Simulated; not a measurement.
# A series in displacement on N

All results are calculated. One atom of a crystal moved along a line, all else fixed, by plane-wave density functional theory with PAW datasets, free energies less that of the undisturbed cell, pressure positive in compression; scalar-relativistic.

The cell before atoms are moved:
```
N
1.0
      5.8494     0.0000     0.0000
      0.0000     5.8494     0.0000
      0.0000     0.0000     5.8494
N
4
Direct
  0.00010 0.00010 0.00010
  0.49990 0.99990 0.50010
  0.50010 0.49990 0.99990
  0.99990 0.50010 0.49990
```

Settings of every row: functional PBEsol; dispersion none; spin collinear; wave cutoff 420 eV; k mesh 4x4x4; occupations gaussian; smearing width 0.05 eV; k shift 0x0x0; start relaxed; moved atom 1; direction 0.70711, -0.70711, 0 Cartesian unit vector.

Atom:
```
element  starting moment (μB)
      N                  3.24
      N                  3.24
      N                  3.24
      N                  3.24
```

Limits: state may not be the lowest.

```
row  displacement (Å)  force along direction (eV/Å summed over the moved atoms)  energy change (eV a cell)  pressure (GPa)
  1              -0.3                                                    0.0098                     0.0014           0.056
  2             -0.24                                                    0.0075                     0.0009           0.054
  3             -0.18                                                    0.0054                     0.0005           0.052
  4             -0.06                                                    0.0017                     0.0001            0.05
  5                 0                                                         0                          0           0.049
  6              0.12                                                   -0.0035                     0.0002           0.051
  7              0.24                                                         ?                          ?               ?
  8               0.3                                                   -0.0098                     0.0014           0.056
```

Total moment is 12 Bohr magneton a cell in every row.

Question: what force along direction should row 7 give?

Worked fit of force along direction. Take t = displacement, in Å. The shown rows have t = -0.3, -0.24, -0.18, -0.06, 0, 0.12, 0.3. Their means are -0.051429 and 0.00159 eV/Å summed over the moved atoms; the sums about the means are S_tt = 0.2695 and S_ty = -0.008603, whose ratio is the slope. Least squares give force along direction = −6e-05 − 0.03192 × t eV/Å summed over the moved atoms. The rows lie off it by 0.0003, -0.0001, -0.0003, -0.0002, 0.0001, 0.0004, -0.0002. The withheld row has t = 0.24, so the fit gives −6e-05 − 0.03192 × (0.24) = -0.0077 eV/Å summed over the moved atoms.

The calculation gave -0.0075 eV/Å summed over the moved atoms. The fit lies 0.0002 eV/Å summed over the moved atoms (2.7 % of the value, 1 % of the column's range) below it; its largest miss of a shown row is 0.0004 eV/Å summed over the moved atoms.

The other values of row 7: energy change 0.0009 eV a cell; pressure 0.054 GPa.
